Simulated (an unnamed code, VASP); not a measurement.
# Cross-check of H2PtO2 between VASP and the unnamed code

Wanted: the spread between two codes on one cell, functional and k mesh. The cell is taken from a series of runs on this material, whose earlier steps may have relaxed, scaled, displaced or heated it; both programs get it as it stands.

Calculated with the unnamed code; plane waves, with VASP 6.6.1 beside it; PBE, spin-orbit coupling.

**1. Starting point**

The cell holds 5 atoms: 1 Pt, 2 O and 2 H. Cell: a = 3.144 Å, b = 4.140 Å, c = 17.230 Å, α = 90.0°, β = 90.0°, γ = 67.6°. Vacuum lies along c.

Structure file:

```
Pt O H
1.0
     3.14427    0.00428    0.00000
     1.57255    3.82983    0.00000
     0.00000    0.00000   17.23000
Pt O H
1 2 2
Direct
  0.66854 0.66578 0.50000
  0.25763 0.48827 0.43537
  0.07946 0.84329 0.56463
  0.38736 0.22945 0.43789
  0.94973 0.10211 0.56211
```

**2. VASP: single point, PBE, spin-orbit coupling**

A single point takes one fixed geometry, so differences don't come from the geometry; what else differs is listed under the comparison.

Lines of VASP's logs that name or quote its potential files are left out.

Input file INCAR:

```
SYSTEM = H2PtO2
PREC = Accurate
ENCUT = 520
EDIFF = 1E-06
NELM = 200
ISMEAR = 0
SIGMA = 0.01
LREAL = .FALSE.
ALGO = Normal
GGA = PE
LNONCOLLINEAR = .TRUE.
MAGMOM = 0 0 0 0 0 0 0 0 0 0 0 0 0 0 0
NBANDS = 36
GGA_COMPAT = .FALSE.
LASPH = .TRUE.
LSORBIT = .TRUE.
LMAXMIX = 4
LORBIT = 11
LWAVE = .FALSE.
LCHARG = .FALSE.
ISIF = 2
EFERMI = MIDGAP
KPAR = 2
```

Input file POSCAR:

```
H2PtO2
1.0
    3.1442690288      0.0042805656      0.0000000000
    1.5725489115      3.8298332033      0.0000000000
    0.0000000000      0.0000000000     17.2300000000
Pt O H
1 2 2
Direct
    0.6685433378      0.6657800621      0.5000008613
    0.2576261409      0.4882652819      0.4353744206
    0.0794605346      0.8432948423      0.5646273020
    0.3873567469      0.2294507165      0.4378875081
    0.9497299286      0.1021094076      0.5621142145
```

Input file KPOINTS:

```
Automatic mesh
0
Gamma
9 7 1
0 0 0
```

Potentials, in the order of the species: Pt, O and H (PBE family, release 64).

On the command line:

```sh
$ mpirun -np 2 vasp_ncl
```

Numbers of over 12 decimals in the logs are rounded to 6 here.

What it wrote:

```text
[banner, memory and clock lines left out]
running    2 mpi-ranks, on    1 nodes
 distrk:  each k-point on    1 cores,    2 groups
 distr:  one band on    1 cores,    1 groups

 POSCAR found type information on POSCAR PtO H
 POSCAR found :  3 types and       5 ions
 LDA part: xc-table for (Slater+PW92), standard interpolation
 POSCAR, INCAR and KPOINTS ok, starting setup
 FFT: planning ... GRIDC
 FFT: planning ... GRID_SOFT
 FFT: planning ... GRID
 WAVECAR not read
 entering main loop
       N       E                     dE             d eps       ncg     rms          rms(c)
DAV:   1     0.196059522580E+03    0.19606E+03   -0.91852E+03  2416   0.102E+03
DAV:   2    -0.649325311070E+00   -0.19671E+03   -0.18158E+03  3224   0.236E+02
DAV:   3    -0.288531998145E+02   -0.28204E+02   -0.27636E+02  2924   0.999E+01
DAV:   4    -0.295765437783E+02   -0.72334E+00   -0.71863E+00  2844   0.176E+01
DAV:   5    -0.295901669653E+02   -0.13623E-01   -0.13614E-01  2752   0.221E+00    0.231E+01
DAV:   6    -0.265730408516E+02    0.30171E+01   -0.14169E+01  2456   0.338E+01    0.121E+01
DAV:   7    -0.263377077979E+02    0.23533E+00   -0.19491E+00  2548   0.159E+01    0.799E+00
DAV:   8    -0.263072126623E+02    0.30495E-01   -0.25087E-01  2740   0.436E+00    0.259E+00
DAV:   9    -0.262919396986E+02    0.15273E-01   -0.34760E-02  2808   0.188E+00    0.474E-01
DAV:  10    -0.262910094933E+02    0.93021E-03   -0.10572E-02  2636   0.817E-01    0.204E-01
DAV:  11    -0.262912662389E+02   -0.25675E-03   -0.83886E-04  2608   0.260E-01    0.969E-02
DAV:  12    -0.262913242876E+02   -0.58049E-04   -0.18008E-04  2540   0.112E-01    0.352E-02
DAV:  13    -0.262913491333E+02   -0.24846E-04   -0.18833E-05  2472   0.376E-02    0.138E-02
DAV:  14    -0.262913904354E+02   -0.41302E-04   -0.81360E-06  2552   0.200E-02    0.455E-03
DAV:  15    -0.262914099395E+02   -0.19504E-04   -0.12773E-06  2232   0.768E-03    0.302E-03
DAV:  16    -0.262914348934E+02   -0.24954E-04   -0.10482E-06  2212   0.507E-03    0.209E-03
DAV:  17    -0.262914728363E+02   -0.37943E-04   -0.30853E-06  2364   0.734E-03    0.178E-03
DAV:  18    -0.262914846119E+02   -0.11776E-04   -0.41835E-07  1916   0.328E-03    0.137E-03
DAV:  19    -0.262914914664E+02   -0.68545E-05   -0.58811E-07  2040   0.289E-03    0.478E-04
DAV:  20    -0.262914937960E+02   -0.23296E-05   -0.65076E-08  1976   0.121E-03    0.360E-04
DAV:  21    -0.262914975764E+02   -0.37805E-05   -0.83329E-08  1768   0.112E-03    0.252E-04
DAV:  22    -0.262915000760E+02   -0.24995E-05   -0.49508E-08  1764   0.913E-04    0.129E-04
DAV:  23    -0.262915012736E+02   -0.11976E-05   -0.25054E-08  1812   0.623E-04    0.117E-04
DAV:  24    -0.262915018169E+02   -0.54330E-06   -0.13054E-08  1824   0.434E-04
   1 F= -.26291502E+02 E0= -.26291502E+02  d E =0.000000E+00  mag=     0.0000    -0.0000    -0.0000
```

Hardware: 2 MPI ranks of Intel Xeon at 3.10GHz (Skylake/Cascade Lake), shared host.

OUTCAR, selected parts (step 2):

```text
ion  position               nearest neighbor table
   1  0.669  0.666  0.500-   3 2.04   2 2.04   2 2.04   3 2.04
   2  0.258  0.488  0.435-   4 0.99   1 2.04   1 2.04
   3  0.079  0.843  0.565-   5 0.99   1 2.04   1 2.04
   4  0.387  0.229  0.438-   2 0.99
   5  0.950  0.102  0.562-   3 0.99

  LATTYP: Found a simple monoclinic cell.
 ALAT       =     3.1442719426
 B/A-ratio  =     5.4798059184
 C/A-ratio  =     1.3153563733
 COS(beta)  =    -0.3787649703

 Subroutine GETGRP returns: Found  2 space group operations
 (whereof  1 operations were pure point group operations)

The static configuration has the point symmetry C_1 .
 The point group associated with its full space group is S_2 .

 Found     32 irreducible k-points:

   k-points           NKPTS =     32   k-points in BZ     NKDIM =     32   number of bands    NBANDS=     36

   dimension x,y,z NGX =    24 NGY =   32 NGZ =  128
   dimension x,y,z NGXF=    48 NGYF=   64 NGZF=  256

   ENCUT  =  520.0 eV  38.22 Ry    6.18 a.u.   5.85  7.70 32.04*2*pi/ulx,y,z

   NELECT =      24.0000    total number of electrons

 k-points in reciprocal lattice and weights: Automatic mesh
   0.00000000  0.00000000  0.00000000       0.016
   0.11111111 -0.00000000  0.00000000       0.032
   0.22222222 -0.00000000  0.00000000       0.032
   0.33333333 -0.00000000  0.00000000       0.032
   0.44444444 -0.00000000  0.00000000       0.032
   0.00000000  0.14285714  0.00000000       0.032
   0.11111111  0.14285714  0.00000000       0.032
   0.22222222  0.14285714  0.00000000       0.032
   0.33333333  0.14285714  0.00000000       0.032
[...]
-0.22222222  0.42857143  0.00000000       0.032
  -0.11111111  0.42857143  0.00000000       0.032

 average (electrostatic) potential at core
       1 -77.2648       2 -80.0615       3 -80.0636       4 -43.2507       5 -43.2525

 E-fermi :  -2.7666

 k-point     1 :       0.0000    0.0000    0.0000
  band No.  band energies     occupation
    ...
     20      -5.5467      1.00000
     21      -5.0434      1.00000
     22      -5.0434      1.00000
     23      -3.9551      1.00000
     24      -3.9551      1.00000
     25      -0.6799      0.00000
     26      -0.6799      0.00000
     27      -0.4688      0.00000
     28      -0.4688      0.00000
     29      -0.1447      0.00000
    ...

 k-point     2 :       0.1111   -0.0000    0.0000
  band No.  band energies     occupation
    ...
     20      -5.3330      1.00000
     21      -4.9024      1.00000
     22      -4.9023      1.00000
     23      -3.9831      1.00000
     24      -3.9829      1.00000
     25      -1.0255      0.00000
     26      -1.0254      0.00000
     27      -0.3866      0.00000
     28      -0.3864      0.00000
     29       0.3471      0.00000
    ...

 k-point     3 :       0.2222   -0.0000    0.0000
  band No.  band energies     occupation
    ...
     20      -5.1528      1.00000
     21      -4.7220      1.00000
     22      -4.7217      1.00000
     23      -4.0660      1.00000
     24      -4.0657      1.00000
     25      -1.4833      0.00000
     26      -1.4833      0.00000
     27       0.0670      0.00000
     28       0.0672      0.00000
     29       1.1636      0.00000
    ...

  Total        0.2920458      0.2630260      0.0870162     -0.0032503      0.1510286      0.0009580
  in kB        2.2564178      2.0322038      0.6723083     -0.0251128      1.1668840      0.0074018
  external PRESSURE =       1.6536433 kB  Pullay stress =       0.0000000 kB

  energy-cutoff  :      520.00
  volume of cell :      207.37
      direct lattice vectors                 reciprocal lattice vectors
     3.144269029  0.004280566  0.000000000     0.318216824 -0.130661440  0.000000000
     1.572548911  3.829833203  0.000000000    -0.000355668  0.261254016  0.000000000
     0.000000000  0.000000000 17.230000000     0.000000000  0.000000000  0.058038305

 POSITION                                       TOTAL-FORCE (eV/Angst)
 -----------------------------------------------------------------------------------
      3.14905      2.55269      8.61501         0.000000      0.000000      0.000000
      1.57787      1.87108      7.50150        -0.000379      0.036990     -0.059108
      1.57597      3.23002      9.72853         0.000379     -0.036990      0.059108
      1.57878      0.88042      7.54480         0.000135     -0.108493     -0.022920
      3.14678      0.39513      9.68523        -0.000135      0.108493      0.022920
 -----------------------------------------------------------------------------------
    total drift:                                0.000011      0.003604     -0.062645

  FREE ENERGIE OF THE ION-ELECTRON SYSTEM (eV)
  ---------------------------------------------------
  free  energy   TOTEN  =       -26.2915018169 eV

  energy  without entropy=      -26.2915018169  energy(sigma->0) =      -26.29150182

 Spin-Orbit-Coupling matrix elements
 Ion:    1  E_soc:     -0.7593805
 Ion:    2  E_soc:      0.0006344
 Ion:    3  E_soc:      0.0006344
 Ion:    4  E_soc:     -0.0000000
 Ion:    5  E_soc:     -0.0000000

 total charge
# of ion       s       p       d       tot
------------------------------------------
    1        0.664   0.524   8.049   9.237
    2        1.562   3.493   0.000   5.055
    3        1.562   3.493   0.000   5.055
    4        0.596   0.116   0.000   0.712
    5        0.596   0.116   0.000   0.712
--------------------------------------------------
tot          4.980   7.742   8.049  20.772

 magnetization (x)
# of ion       s       p       d       tot
------------------------------------------
    1       -0.000   0.000  -0.000  -0.000
    2       -0.000   0.000   0.000   0.000
    3       -0.000   0.000   0.000   0.000
    4       -0.000   0.000   0.000  -0.000
    5       -0.000   0.000   0.000  -0.000
--------------------------------------------------
tot         -0.000   0.000  -0.000  -0.000

 magnetization (y)
# of ion       s       p       d       tot
------------------------------------------
    1       -0.000  -0.000   0.000   0.000
    2        0.000  -0.000   0.000  -0.000
    3        0.000  -0.000   0.000  -0.000
    4        0.000  -0.000   0.000   0.000
    5        0.000  -0.000   0.000   0.000
--------------------------------------------------
tot          0.000  -0.000   0.000  -0.000

 magnetization (z)
# of ion       s       p       d       tot
------------------------------------------
    1       -0.000  -0.000  -0.000  -0.000
    2        0.000   0.000   0.000   0.000
    3        0.000   0.000   0.000   0.000
    4        0.000  -0.000   0.000   0.000
    5        0.000  -0.000   0.000   0.000
--------------------------------------------------
tot          0.000   0.000  -0.000  -0.000

[... 3 further parts left out ...]
```

(Continued in part 2 of 2.)

[Lines on the potential files, build, host, timing and source positions are cut from VASP's logs without a mark.]

[Logs are printed without paths, hosts, clocks, repeated set-up lines and the standing remarks that a program may print on its own settings, such as how far it seeks lower states.]

[Hosts, paths, dates, database ids (printed as entryN), source tags and the programs' standing remarks are cut or masked in the printed files.]

[VASP runs that did not converge can be left out without a line of their own.]
